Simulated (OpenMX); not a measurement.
GaSb: equation of state with PBE

GaSb:

```
Sb Ga
1.0
     0.00000    3.05900    3.05900
     3.05900    0.00000    3.05900
     3.05900    3.05900    0.00000
Sb Ga
1 1
Cartesian
  4.5885 4.5885 4.5885
  0.0000 0.0000 0.0000
```

```json
{"Program": "OpenMX 3.8.5", "Task": "equation of state", "Functional": "PBE", "Potentials or basis": "OpenMX 2013 PBE set, Sb7.0-s3p2d2f1, Ga7.0-s3p2d2f1, fixed grid of 48 × 48 × 48 points", "k mesh": "9 × 9 × 9", "Occupations": "fermi-dirac, width 0.05 eV", "Spin": "no spin polarisation", "Mixing scheme": "rmm-diisk", "SCF threshold": "1e-08 Ha", "Solver": "band", "Grid points, held for all volumes": "48 × 48 × 48"}
```

```
Equilibrium volume : 31.02 Å³/atom (rough: see the caveat)
Bulk modulus       : 40 GPa (rough)
```

Energy against volume, from the lowest point:
| volume (Å³/atom) | energy (meV/atom) |
| --- | --- |
| 26.907 | 89.14 |
| 27.480 | 62.89 |
| 28.052 | 41.90 |
| 28.625 | 25.23 |
| 29.197 | 13.33 |
| 29.770 | 5.20 |
| 30.342 | 0.00 |

Caveat: the minimum lies near or beyond the end of the volumes run; volumes in these bases differ from converged ones by about 1 %, for some elements by several; the basis of atomic orbitals isn't converged, which shifts pressures, moduli and gaps. The run has no spin-orbit coupling, so splittings on Sb are missing.
